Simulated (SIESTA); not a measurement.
MoSe2 under changes of volume

One of the cells (36.446 Å³/atom); the others are scaled copies at fixed shape and fractional positions:

```
CELL_PARAMETERS angstrom
3.32106 0.00000 0.00000
-1.66053 2.87612 0.00000
0.00000 0.00000 22.89381
ATOMIC_POSITIONS crystal
Mo 0.33333 0.66667 0.85196
Mo 0.66667 0.33333 0.14804
Se 0.66667 0.33333 0.77976
Se 0.33333 0.66667 0.07576
Se 0.66667 0.33333 0.92424
Se 0.33333 0.66667 0.22024
```

| Property | Result |
| --- | --- |
| Program | SIESTA 5.4.2 |
| Functional | LDA |
| Potentials or basis | PseudoDojo 0.4 standard (LDA files) |
| Basis | DZP (energy shift 0.003 Ry; two zetas on semicore shells) |
| Grid cutoff | 800 Ry |
| Energy shift | 0.003 Ry |
| k mesh | 7 × 7 × 2 |
| Occupations | fermi-dirac, width 0.05 eV |
| Spin | no spin polarisation |

```csv
volume (Å³/atom),energy over the lowest point (meV/atom),gap on the mesh (eV),largest force (eV/Å)
34.259,?,?,?
34.988,10.80,1.45,1.139
35.717,1.73,1.42,0.777
36.446,0.00,1.39,0.443
37.175,4.81,1.36,0.136
37.904,15.50,1.33,0.256
38.633,31.43,1.31,0.526
```

**Question.** What does the run at 34.259 Å³/atom give?

**Answer.** Energy over the lowest point 28.06 meV/atom; gap on the mesh 1.48 eV; largest force 1.532 eV/Å.

Worked out: A Birch-Murnaghan fit of order 3 (a polynomial in V^(-2/3)) to the other rows has its minimum at 36.26 Å³/atom with B0 = V·E''(V) = 74 GPa and B' = 4.5 at fixed shape and positions, which overstates the stiffness. It gives 28.07 meV/atom at 34.259 Å³/atom, against the run's 28.06. A straight line through the other rows of the gap, of slope -1.44 eV per unit of ln V, extrapolates to 1.48 eV, against the run's 1.48.

Energies are extrapolated to zero smearing.

Caveats: the basis of atomic orbitals isn't converged, which shifts pressures, moduli and gaps.

A mesh can miss the band edges. Spin-orbit coupling on Mo, Se is left out.

Time and hardware: 7 timed runs behind this (LDA single point; inputs of 6 atoms) took 95 s to 1.8 min of wall time each (median 1.7 min), on one thread of Arm Neoverse V2. Launch command of the longest: `siesta < MoSe2.fdf > MoSe2.out 2>&1`. The hosts were shared with other jobs, which can slow a run.
